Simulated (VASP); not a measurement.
A run of VASP 6.6.1 is set up as follows.

The input INCAR:

```
SYSTEM = LiBr
ALGO = Normal
EDIFF = 1E-7
ENCUT = 520
GGA = PE
ISIF = 2
ISMEAR = 0
IVDW = 12
LASPH = .True.
LCHARG = .False.
LREAL = .False.
LWAVE = .False.
NBANDS = 18
NELM = 60
PREC = Accurate
SIGMA = 0.1
```

KPOINTS

```
k-points
0
Gamma
  6 6 4
  0 0 0
```

Contents of POSCAR:

```
LiBr
1.0
    4.1398711200      0.0000000000      0.0000000000
   -2.0699355600      3.5852334500      0.0000000000
    0.0000000000      0.0000000000      6.6932916600
Li Br
2 2
Direct
    0.6666666900      0.3333333400      0.8768752200
    0.3333333400      0.6666666900      0.3768752500
    0.6666666900      0.3333333400      0.4981227500
    0.3333333400      0.6666666900      0.9981227500
```

Potentials or basis: VASP PAW PBE potentials, release 64 (Li_sv, Br).

Launch:

```bash
$ cat potpaw_PBE.64/Li_sv/POTCAR potpaw_PBE.64/Br/POTCAR > POTCAR
$ mpirun -np 1 vasp_std > vasp.out
```

(1) Estimate the largest force.

(2) Predict the band gap on the k mesh.

(3) Predict the dispersion energy per atom.

Answers

(1) 0.005 eV/Å.

(2) 5.01 eV, direct.

(3) -0.196 eV.

Time and hardware: the PBE+D3(BJ) single point behind this (4 atoms in its input) needed 79 s (wall time) on one MPI rank of AMD EPYC 7571. The host was shared with other jobs, which can slow a run.
